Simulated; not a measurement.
# What moves the field gradients of HgTe with phosphorus replacing Te?

Cell of run 1: a supercell of HgTe (space group P3_121) built from a Materials Project structure (computed, not necessarily an observed phase), with all atoms left at the host's positions.

```cif
data_Hg12Te11P
_symmetry_space_group_name_H-M 'C2'
_symmetry_Int_Tables_number 5
_cell_length_a 16.1269
_cell_length_b 9.3109
_cell_length_c 10.4232
_cell_angle_alpha 90.000
_cell_angle_beta 90.000
_cell_angle_gamma 90.000
loop_
_atom_site_label
_atom_site_type_symbol
_atom_site_symmetry_multiplicity
_atom_site_Wyckoff_symbol
_atom_site_fract_x
_atom_site_fract_y
_atom_site_fract_z
Hg1 Hg 2 a 0.0000 0.8419 0.0000
Hg2 Hg 4 c 0.2500 0.5919 0.0000
Hg4 Hg 2 a 0.0000 0.3419 0.0000
Hg5 Hg 4 c 0.1710 0.8290 0.6667
Hg6 Hg 4 c 0.4210 0.5790 0.6667
Hg7 Hg 4 c 0.9210 0.5790 0.6667
Hg8 Hg 4 c 0.1710 0.3290 0.6667
P P 2 b 0.0000 0.7572 0.5000
Te14 Te 4 c 0.2500 0.5072 0.5000
Te16 Te 2 b 0.0000 0.2572 0.5000
Te17 Te 4 c 0.1286 0.8714 0.1667
Te18 Te 4 c 0.3786 0.6214 0.1667
Te19 Te 4 c 0.8786 0.6214 0.1667
Te20 Te 4 c 0.1286 0.3714 0.1667
```

One atom of each set is listed; the run and its k-mesh use a cell of 24 atoms with edges of 9.31, 9.31, 10.42 Å.

Relaxed positions (PBE, cell held):

Hg1 (0.0000, 0.8406, 0.0000)
Hg2 (0.2538, 0.5942, 0.9923)
Hg4 (0.0000, 0.3383, 0.0000)
Hg5 (0.1386, 0.8180, 0.6258)
Hg6 (0.4117, 0.5876, 0.6662)
Hg7 (0.9347, 0.5768, 0.6578)
Hg8 (0.1710, 0.3360, 0.6725)
P (0.0000, 0.7399, 0.5000)
Te14 (0.2529, 0.5050, 0.4980)
Te16 (0.0000, 0.2583, 0.5000)
Te17 (0.1296, 0.8698, 0.1681)
Te18 (0.3807, 0.6209, 0.1666)
Te19 (0.8804, 0.6238, 0.1685)
Te20 (0.1283, 0.3794, 0.1713)

All runs are DFT with the program (plane waves and PAW, scalar-relativistic unless spin–orbit coupling is named, Γ-centred meshes, Fermi–Dirac smearing where given) in this cell, at cell charge -1.

Run 1: PBE, atoms at the host's positions; 420 eV, 3×3×2 k-points, smearing 0.01 eV.
Run 2: PBE, atoms relaxed; 420 eV, 3×3×2 k-points, smearing 0.01 eV.
Run 3: r2SCAN, at the relaxed atoms; 500 eV, 3×3×2 k-points, smearing 0.01 eV.

Task: What does each run give, and what moves the gradients most?

Result: 

```json
{"run": "1", "Hg5 V_zz (η)": "-39.9 (0.18)", "Hg7 V_zz (η)": "-40.8 (0.09)", "P V_zz (η)": "-8.46 (0.45)", "Te14 V_zz (η)": "-38.2 (0.58)", "Te19 V_zz (η)": "-36.4 (0.68)"}
{"run": "2", "Hg5 V_zz (η)": "38.1 (0.46)", "Hg7 V_zz (η)": "-50.3 (0.09)", "P V_zz (η)": "2.62 (0.13)", "Te14 V_zz (η)": "-34.2 (0.68)", "Te19 V_zz (η)": "32.2 (0.81)"}
{"run": "3", "Hg5 V_zz (η)": "43.0 (0.46)", "Hg7 V_zz (η)": "-58.0 (0.08)", "P V_zz (η)": "2.76 (0.24)", "Te14 V_zz (η)": "-35.3 (0.67)", "Te19 V_zz (η)": "32.9 (0.83)"}
```

V_zz in 10²¹ V/m²; 5 of the 14 sets of like atoms are followed. Against run 1, the gradient tensors on these sites move by at most 28.26 in run 2 (Hg5), 29.71 in run 3 (Hg5). Taken one at a time, the positions of the atoms (as given or relaxed) move the tensors on these sites by up to 28.26 (largest principal value of the change, on Hg5), the functional (r2SCAN with its higher cutoff) by 7.67 (Hg7). On some sites the largest principal value moves to another axis from run to run, and the sign of V_zz can flip with it.

The defect repeats with the cell of 24 atoms, so it feels its images: sites between two images don't show the values beside a lone defect, and zeros or small values of η there can come from the images' arrangement. Hg and Te carry a gradient in the pure host already, so the values there aren't the defect's effect alone. A uniform background compensates the cell's charge. Leaving out spin–orbit coupling shifts gradients on Hg by a few per cent in wide-gap crystals, and can shift them far more where the calculated gap is small or absent, as here. The relaxation keeps the site symmetry 2 of the start, so the impurity can move only along its axis; a start off the site could end lower. In run 1 the atoms aren't at the calculated equilibrium (largest force 1.7 eV/Å).

Run times: 3 timed runs behind this (inputs of 24 atoms) took 93 s to 7.4 min of wall time each, on 4 threads of Arm Neoverse V1. Launch command: `dft run input.yaml --threads 4 --pin off --max-ram 8192MiB --backend cpu --events-out ev --progress --plain --runs-dir out`. The machines were shared, and the program was a development build.
